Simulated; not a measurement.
Structure: a 6-atom cell of Tl2O (R-3m) from a materials database, at its r2SCAN+rVV10 minimum. Space group R-3m (No. 166), trigonal; a = 3.503 Å, c = 38.304 Å in the conventional setting, 22.61 Å³ an atom. Tl is surrounded by 3 O at 2.52 Å; Tl is surrounded by 3 O at 2.53 Å; O is surrounded by 6 Tl at 2.52–2.53 Å.

```cif
data_structure
_symmetry_space_group_name_H-M 'P 1'
_symmetry_Int_Tables_number 1
_cell_length_a 3.5028
_cell_length_b 3.5028
_cell_length_c 12.9279
_cell_angle_alpha 97.804
_cell_angle_beta 97.804
_cell_angle_gamma 60.006
_cell_volume 135.68
loop_
_atom_site_label
_atom_site_type_symbol
_atom_site_fract_x
_atom_site_fract_y
_atom_site_fract_z
_atom_site_occupancy
Tl1 Tl 0.87756 0.87756 0.63271 1
Tl2 Tl 0.71019 0.71019 0.13065 1
Tl3 Tl 0.12244 0.12244 0.36729 1
Tl4 Tl 0.28981 0.28981 0.86935 1
O1 O 0.41638 0.41638 0.24918 1
O2 O 0.58362 0.58362 0.75082 1
```

5 runs of a plane-wave code on this cell differ in the functional (and in the settings that go with it). Levels are in eV from each run's valence top; v1 is the last filled band, c1 the first empty one.

Run A, mean stress +0.5 GPa (compression positive):

| point | v5 | v3 | v1 | c1 | c2 | c3 |
| --- | --- | --- | --- | --- | --- | --- |
| Γ | -2.05 | -2.04 | -0.26 | 1.97 | 5.59 | 6.80 |
| C | -3.23 | -1.23 | -0.87 | 3.50 | 3.86 | 4.25 |
| M₂ | -3.30 | -2.59 | -0.33 | 1.83 | 2.10 | 4.40 |
| D | -3.23 | -1.21 | -0.83 | 3.51 | 3.86 | 4.26 |

Run B, mean stress -2.6 GPa (compression positive):

| point | v5 | v3 | v1 | c1 | c2 | c3 |
| --- | --- | --- | --- | --- | --- | --- |
| Γ | -1.36 | -1.36 | 0.00 | 0.56 | 3.89 | 4.89 |
| C | -2.48 | -1.15 | -0.77 | 2.11 | 2.34 | 2.69 |
| M₂ | -2.99 | -1.87 | -0.24 | 0.48 | 0.73 | 2.89 |
| D | -2.48 | -1.13 | -0.74 | 2.12 | 2.34 | 2.70 |

Run C, mean stress +1.6 GPa (compression positive):

| point | v5 | v3 | v1 | c1 | c2 | c3 |
| --- | --- | --- | --- | --- | --- | --- |
| Γ | -1.92 | -1.92 | -0.19 | 1.12 | 4.68 | 5.80 |
| C | -3.10 | -1.17 | -0.81 | 2.64 | 2.96 | 3.34 |
| M₂ | -3.19 | -2.46 | -0.29 | 1.00 | 1.26 | 3.52 |
| D | -3.11 | -1.15 | -0.78 | 2.65 | 2.96 | 3.36 |

Run D, mean stress +1.3 GPa (compression positive):

| point | v5 | v3 | v1 | c1 | c2 | c3 |
| --- | --- | --- | --- | --- | --- | --- |
| Γ | -1.47 | -1.46 | -0.03 | 0.93 | 4.29 | 5.38 |
| C | -2.55 | -1.12 | -0.76 | 2.42 | 2.72 | 3.07 |
| M₂ | -3.02 | -1.97 | -0.24 | 0.82 | 1.07 | 3.21 |
| D | -2.56 | -1.10 | -0.73 | 2.43 | 2.72 | 3.08 |

Run E, mean stress +1.5 GPa (compression positive):

| point | v5 | v3 | v1 | c1 | c2 | c3 |
| --- | --- | --- | --- | --- | --- | --- |
| Γ | -2.03 | -2.02 | -0.27 | 1.66 | 5.30 | 6.44 |
| C | -3.22 | -1.25 | -0.87 | 3.21 | 3.54 | 3.94 |
| M₂ | -3.31 | -2.57 | -0.34 | 1.54 | 1.81 | 4.13 |
| D | -3.23 | -1.23 | -0.84 | 3.22 | 3.54 | 3.95 |

Question: Match the runs to LDA, r2SCAN, HSE06, PBE0, r2SCAN0.

Answer: A is r2SCAN0, B is LDA, C is HSE06, D is r2SCAN, E is PBE0. In order of the gap: LDA 0.48, r2SCAN 0.82, HSE06 1.00, PBE0 1.54, r2SCAN0 1.83 eV.

No spin polarisation and no zero-point or thermal motion.

Spin-orbit coupling is left out; in compounds of Pb, Bi, Tl or Hg it can lower a gap by up to about 1 eV, split its edges or invert the bands.

The program warns that its thresholds are loose for a hybrid's stress.

The meshes of the hybrids are coarse, so their gaps aren't converged to the digits shown.

Cost: 8 timed runs behind this (inputs of 6 atoms) took 1.9 s to 1.9 min of wall time each (median 31 s), on 4 threads of Intel Xeon 6975P-C (Granite Rapids). Among them: LDA single point, 1.9 s; PBE band structure, 3 s; r2SCAN single point, 4.2 s; PBE0 single point, 78 s; HSE06 single point, 79 s; r2SCAN0 single point, 1.9 min. Launch command: `dft run input.yaml --threads 4 --pin off --max-ram 5529MiB --backend cpu --events-out ev --progress --plain --runs-dir out`. This isn't a like-for-like benchmark. The hosts were shared with other jobs. The program was a development build.
